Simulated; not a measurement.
**MnB₂**

```
Mn B
1.0
     3.00500    0.00000    0.00000
    -1.50250    2.60241    0.00000
     0.00000    0.00000    3.03800
Mn B
1 2
Direct
  0.00000 0.00000 0.00000
  0.33333 0.66667 0.50000
  0.66667 0.33333 0.50000
```

Atoms are numbered in the order listed.

The geometry is COD entry 1510756, unchecked; take it as a test cell.

Other magnetic orders may lie lower; this is the state that the run reached.

Levels of theory: DFT, PBE, all-electron LAPW, scalar-relativistic; DFT, PBE, PAW with the program's default frozen-core files, scalar-relativistic; DFT, PBE, all-electron PAW with datasets made for the crystal, scalar-relativistic.

For LAPW: a Γ-centred 14×14×12 k mesh, Fermi–Dirac smearing of 0.05 eV, basis error target 0.5 meV/atom, spin-polarised from start moments Mn1 4 μB. PAW takes a cutoff of 420 eV at this cell. The crystal-made all-electron datasets (AE datasets) take a cutoff of 340 eV at this cell. The runs share mesh, smearing and spin set-up. Values come from LAPW unless marked.

```yaml
Density_of_states_at_the_Fermi_level_0.2_eV_bin: 1.04 states/eV per cell
Bader_charges_from_the_PAW_run: Mn1 +0.89, B2 -0.44 e
Moments_in_the_spheres: Mn1 1.94, B2 -0.01 μB
Stress_xx_yy_zz_compression_positive: -8.59, -8.59, -13.73 GPa
Moment_of_the_cell: 1.93 μB
Band_gap: "none: bands cross the Fermi level, a metal"
Pressure_at_this_cell: -10.30 GPa
Volume_per_atom: 7.92 Å³
```

Task: Give the computed value. Contact hyperfine fields (crystal-made datasets).

Result: Mn1 -12.2, B2 -0.4 T, core polarisation included, positive along the moment of the spin-up electrons.

Task: Predict this quantity. Löwdin charges (with 0.06 e of the cell spilling out of the atomic basis, so their sizes and signs hang on that basis).

Result: Mn1 0.97, B2 -0.46 e.

Run times: 3 timed runs behind this (inputs of 3 atoms) took 31 to 71 s of wall time each, on one thread of Arm Neoverse V2. Launch command: `dft run input.yaml --threads 1 --pin off --max-ram 6144MiB --backend cpu --events-out ev --progress --plain --runs-dir out`. The hosts were shared, so the times are rough. The program was a development build.
